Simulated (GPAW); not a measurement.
The system is TiPd.

```
Pd Ti
1.0
     2.81471    0.00000    0.00000
     0.00000    2.81471    0.00000
     0.00000    0.00000    3.86576
Pd Ti
1 1
Direct
  0.50000 0.50000 0.50000
  0.00000 0.00000 0.00000
```

The cell comes from a database or a generator and needn't be the stable form of this composition.

* Program: GPAW 26.7.0
* Task: relaxation of cell and atoms
* Functional: PBEsol
* Potentials or basis: PAW data sets generated in the run's folder for this functional
* Cutoff: 600 eV
* Basis: pw
* k mesh: 8 × 8 × 6
* Occupations: fermi-dirac, width 0.05 eV
* Spin: no spin polarisation

At the start: pressure -3.8 GPa; volume 15.31 Å³/atom.

**Question.** How do energy, volume and symmetry change on relaxing?

**Answer.** Over 7 steps the energy falls by 3.4 meV/atom and the volume is 14.99 Å³/atom (-2.1 %); space group P4/mmm (No. 123, to 0.05 Å).

The path:
```
step  energy change (eV)  largest force (eV/Å)  pressure (GPa)  volume (Å³)
   1              0.0000                0.0000           -3.81        30.63
   2             -0.0041                0.0000           -2.54        30.39
   3             -0.0064                0.0000            0.11        29.92
   4             -0.0065                0.0000            0.03        29.94
   5             -0.0067                0.0000           -0.15        29.97
   6             -0.0068                0.0000           -0.19        29.98
   7             -0.0068                0.0000           -0.10        29.97
```

Final structure:
```
CELL_PARAMETERS angstrom
2.80291 0.00000 0.00000
0.00000 2.80291 0.00000
0.00000 0.00000 3.81497
ATOMIC_POSITIONS crystal
Pd 0.50000 0.50000 0.50000
Ti 0.00000 0.00000 0.00000
```

Caveat: the real-space grid changes only in steps as the cell moves.

The PBEsol cell relaxation behind this (2 atoms in its input) took 3.1 min of wall time on one thread of Intel Xeon Platinum 8259CL (Skylake/Cascade Lake). The host was shared with other jobs.
